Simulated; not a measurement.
**Ga2Cu: a faulty run and its cure**

The input below was meant for crystalline Ga2Cu, with PBE, plane waves and PAW.

```yaml
crystal:
  lattice:
    - [2.83, 0.0, 0.0]
    - [0.0, 2.83, 0.0]
    - [0.0, 0.0, 5.839]
  atoms:
    - { symbol: Ga, position: [0.5, 0.5, 0.295] }
    - { symbol: Ga, position: [0.5, 0.5, 0.705] }
    - { symbol: Cu, position: [0.0, 0.0, 0.0] }
basis:
  ecutwfc: 420
kpoints:
  mp_grid: { grid: [14, 14, 8] }
hamiltonian:
  xc: hse
scf:
  occupations: { method: gaussian, width: 0.1 }
output:
  forces: true
  stress: true
  eigenvalues: true
```

From the log:

```text
Error: YAML parse error: error: line 15 column 7: hamiltonian.xc: unknown variant `hse`, expected one of `lda`, `lda-pw`, `pw92`, `pbe`, `pbesol`, `rpbe`, `revpbe`, `blyp`, `pbe0`, `revpbe0`, `b3lyp`, `b3lyp5`, `hse06`, `wpbeh`, `hiss`, `lc_wpbe`, `cam_b3lyp`, `hf`, `r2scan`, `r2scanh`, `r2scan0`, `r2scan50`
  --> <input>:15:7
   |
13 |   mp_grid: { grid: [14, 14, 8] }
14 | hamiltonian:
15 |   xc: hse
   |       ^ hamiltonian.xc: unknown variant `hse`, expected one of `lda`, `lda-pw`, `pw92`, `pbe`, `pbesol`, `rpbe`, `revpbe`, `blyp`, `pbe0`, `revpbe0`, `b3lyp`, `b3lyp5`, `hse06`, `wpbeh`, `hiss`, `lc_wpbe`, `cam_b3lyp`, `hf`, `r2scan`, `r2scanh`, `r2scan0`, `r2scan50`
16 | scf:
17 |   occupations: { method: gaussian, width: 0.1 }
   |
```

Problem. Which fault does the input hold?
A. One k-point for a metal
B. Starting moments far too small
C. A functional's name that the program doesn't know
D. Too few SCF iterations allowed
E. An unconverged density accepted at the iteration limit

Solution. C. The name isn't in the program's list. The cure is a listed name.

Fix:

```diff
 hamiltonian:
-  xc: hse
+  xc: pbe
```

With the mended input the run converges and gives a pressure of 1.34 GPa, a largest force of 0.982 eV/Å, no gap.